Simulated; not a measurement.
# Structures of Zr3Si2: which is lowest?

Plane-wave DFT with scalar-relativistic PAW potentials, cutoff 420 eV, Γ-centred meshes chosen by cell and gap, Gaussian smearing with energies taken to zero width. Every cell was relaxed (cell and atoms) in a run of its own, within the symmetry of its start. Functional: PBE.

Relaxed structures (starts from databases or built by putting these elements on another compound's sites):
A. P4/mbm, 10 atoms in the computed cell, a = 7.121 Å, c = 3.695 Å; sites (symmetry × multiplicity) Zr 4/m.. × 2 + m.2m × 4, Si m.2m × 4; start: database
B. P-3m1, 5 atoms in the computed cell, a = 4.027 Å, c = 7.415 Å; sites (symmetry × multiplicity) Zr -3m. × 1 + 3m. × 2, Si 3m. × 2; start: built
C. R-3c, 10 atoms in the computed cell, a = 6.466 Å, c = 17.581 Å; sites (symmetry × multiplicity) Zr .2 × 18, Si 3. × 12; start: built
D. R-3m, 5 atoms in the computed cell, a = 3.734 Å, c = 26.149 Å; sites (symmetry × multiplicity) Zr -3m × 3 + 3m × 6, Si 3m × 6; start: built

Question: Rank them by energy. Could pressure change the order?

Answer:
```csv
structure,group,E − E(lowest) (meV/atom),V (Å³/atom),gap on mesh (eV)
A,P4/mbm,0.0,18.74,0.00
B,P-3m1,384,20.83,0.00
D,R-3m,455,21.05,0.00
C,R-3c,467,21.22,0.00
```

A is lowest, 384 meV/atom under B. The lowest is also the densest of these, so pressure wouldn't bring one of the others in at first order. Other structures may lie lower than all of these, and vibrations aren't counted.

Cost: 4 timed runs behind this (PBE cell relaxation; inputs of 5 to 10 atoms) took 50 s to 3.3 min of wall time each, on 1 to 2 threads of Arm Neoverse V1 or Intel Xeon 6975P-C (Granite Rapids). Launch command of the longest: `dft run input.yaml --threads 1 --pin off --max-ram 2560MiB --backend cpu --events-out ev --progress --plain --runs-dir out`. The hosts were shared, and the program was a development build.
